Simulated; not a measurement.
Space group Fd-3m:1 (No. 227). a = 6.687 Å, b = 6.687 Å, c = 6.687 Å, α = 90.00°, β = 90.00°, γ = 90.00°
```json
{"atom": "Ti", "site": "8a", "symmetry": "-43m", "x": "0.5000", "y": "0.0000", "z": "0.5000"}
{"atom": "Co", "site": "16d", "symmetry": ".-3m", "x": "0.1250", "y": "0.6250", "z": "0.1250"}
```

Equation of state of this TiCo₂ structure (not necessarily the ground state), with shape and atoms relaxed at each volume where symmetry leaves them free. It has no gap at any of these volumes. The calculation used DFT r2SCAN, scalar-relativistic, plane waves, PAW.

Plane waves to 500 eV, a k mesh through Γ of 10×10×10 on the computed 6-atom cell and Gaussian smearing (0.10 eV); collinear spin.

```tsv
V (Å³/atom)	E − E(largest V) (meV/atom)	P (GPa)
11.340	8.30	20.14
11.713	-30.32	12.68
12.087	-52.09	5.87
12.461	-58.86	0.00
12.835	-52.90	-4.99
13.209	-36.16	-9.20
13.707	0.00	-13.80
```

Question: Fit a third-order Birch–Murnaghan equation to E(V).

Answer: V0 = 12.46 Å³/atom, B0 = 180 GPa, B0' = 4.2.

The state reached may not be the lowest one.

Cost: 5 of the runs behind this (inputs of 6 atoms) took 3.8 to 8.3 min of wall time each (median 4.3 min), on one thread of AMD EPYC 7R43 (Zen 3) or Intel Xeon at 2.5 GHz (Skylake/Cascade Lake). The hosts were shared, so the times are rough. The program was a development build.
